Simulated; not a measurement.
Si on a Zr site in ZrO₂

Computed with DFT PBE, scalar-relativistic, plane waves, PAW. Run with 420 eV cutoff, 2×2×2 k-mesh, shifted by half a step, Gaussian smearing of 0.01 eV, collinear spin in charge +1, -1 alone.

Host crystal, relaxed:

```
Zr O
1.0
     0.00000    2.55791    2.55791
     2.55791    0.00000    2.55791
     2.55791    2.55791    0.00000
Zr O
1 2
Direct
  0.00000 0.00000 0.00000
  0.25000 0.25000 0.25000
  0.75000 0.75000 0.75000
```

Supercell of 48 atoms, rows in host cell vectors: 1 1 -3; 1 1 1; 1 -3 1. Atoms relax at the host's cell, keeping the symmetry that the supercell leaves at the site. The cell is small, so energies carry finite-size errors of tenths of an eV. The host's Kohn–Sham gap is 3.32 eV. Atoms are taken from and returned to the elements' standard states. Charged cells are corrected for image charges with the computed static dielectric tensor (mean 48.3) and aligned with the host's potential at far atoms (alignment terms reach 0.59 eV; the program doubts the alignment in some charges, where it is up to 0.59 eV). No band-filling term is added, and the Fermi level counts from the host's valence band top.

Starting moments were lost in some runs.

Defect: Si on a Zr site at (0.000, 0.000, 0.000) of the host cell.

**Question.** What is the formation energy of the neutral defect?

**Answer.** 6.77 eV.

**Question.** Does the neutral defect carry a moment, and how do its surroundings relax?

**Answer.** The neutral run had no spin polarisation, so a moment wasn't tested. The nearest neighbours before are 8 O at 2.21 Å; after relaxation the atoms near the site are 8 O at 2.09 Å; the largest move is 0.12 Å.

**Question.** Charges +1, 0, -1 were computed. Which is stable where in the gap?

**Answer.** Among the charges computed the stable one is +1 at the valence band top, changing to 0 at 0.15 eV, changing to -1 at 2.51 eV. In charge +1, -1 the cell has partly filled bands: a level of the defect may be part filled, the carrier may sit in the host's bands, or levels may cross between the k points, so transitions that involve it are doubtful. Without the alignment that the program doubts, the level (+1/0) would lie at -0.44 eV, outside the gap, so these runs don't decide whether the defect changes charge there. Levels between neighbouring charges: (+1/0) 0.15 eV, (0/-1) 2.51 eV.

Run times: 7 of the runs behind this (inputs of 2 to 48 atoms) took 1.4 to 67 s of wall time each (median 26 s), on 1 to 4 threads of Arm Neoverse V2 (where recorded). Among them: PBE single point, 6.9 s on 4 threads; PBE relaxation (3 runs), 26 to 67 s each on 4 threads. Launch command of the longest: `dft run input.yaml --threads 4 --pin off --max-ram 6144MiB --backend cpu --events-out ev --progress --plain --runs-dir out`. The times give a sense of scale, and aren't a controlled comparison. Some machines were shared, so the times are rough. The program was a development build.
